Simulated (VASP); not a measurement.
# Density of states: which energy points (NEDOS) is enough?

VASP 6.6.1, density of states with PBE. Wanted: density of states by 0.5 eV bins within 8 %; centre of the states within 12 eV below the valence top within 0.03 eV; states at the Fermi level within 8 %.

How a row was found: one setting at a time is tightened, the rest of the input stays as it is, and the loosest value from which all tighter runs agree with the tightest within half of the tolerance is taken.

| Material | Density of states by 0.5 eV bins: energy points (NEDOS) | Centre of the states within 12 eV below the valence top: energy points (NEDOS) | States at the Fermi level: energy points (NEDOS) |
|---|---|---|---|
| TiAl (Pm-3m) | 501 | ≤ 301 | ≤ 301 |
| Ag (Im-3m) | 501 | ≤ 301 | ≤ 301 |
| CuAu (P4/mmm) | 501 | 501 | 1001 |
| Fe (Im-3m) | 501 | ≤ 301 | ≤ 301 |
| Al₂Au (Fm-3m) | 1001 | 1001 | ≤ 301 |
| Ca (Im-3m) | 1001 | ≤ 301 | 1001 |
| Cu (I4/mmm) | 1001 | 1001 | ≤ 301 |
| V (Im-3m) | 1001 | 501 | ≤ 301 |

A ≤ means that even the loosest run tried was enough; a > means that the value before the tightest run was still off, so the need isn't settled.

## The tuned input of one series: Cu (I4/mmm), density of states

PBE; PAW potentials Cu (PBE set).

INCAR.step1:
```
SYSTEM = Cu
GGA = PE ; ISMEAR = 1
SIGMA = 0.1 ; LWAVE = .False.
LCHARG = .True. ; NBANDS = 20
PREC = Normal ; LASPH = .True.
LREAL = .False. ; ALGO = Normal
EDIFF = 0.001 ; NELM = 120
GGA_COMPAT = .False. ; ENCUT = 300
LMAXMIX = 4
```

INCAR.step2, as INCAR.step1 but for:
```
- ISMEAR = 1
- SIGMA = 0.1
- LCHARG = .True.
+ ISMEAR = -5
+ LCHARG = .False.
+ NEDOS = 1001
+ LORBIT = 11
+ EMIN = -9.076
+ EMAX = 15.924
+ ICHARG = 11
```

KPOINTS.step1:
```
k-points
0
Gamma
  15 15 15
```

KPOINTS.step2:
```
Automatic mesh
0
Gamma
  22 22 22
  0 0 0
```

POSCAR:
```
Cu
1.0
   -1.4427933200      1.4427933200      1.3760814500
    1.4427933200     -1.4427933200      1.3760814500
    1.4427933200      1.4427933200     -1.3760814500
Cu
1
Direct
    0.0000000000      0.0000000000      0.0000000000
```

Commands (each step's output is kept before the next begins):
```
cat potpaw_PBE.64/Cu/POTCAR > POTCAR
cp INCAR.step1 INCAR
cp KPOINTS.step1 KPOINTS
mpirun -np 1 vasp_std > vasp.out
cp INCAR.step2 INCAR
cp KPOINTS.step2 KPOINTS
mpirun -np 1 vasp_std > vasp.out
```

Cost: 8 timed runs behind this (PBE relaxation) took 6.9 to 64 min of wall time each (median 14 min), on 1 to 2 MPI ranks of various AMD EPYC and Intel Xeon processors. The hosts were shared, so the times are rough.
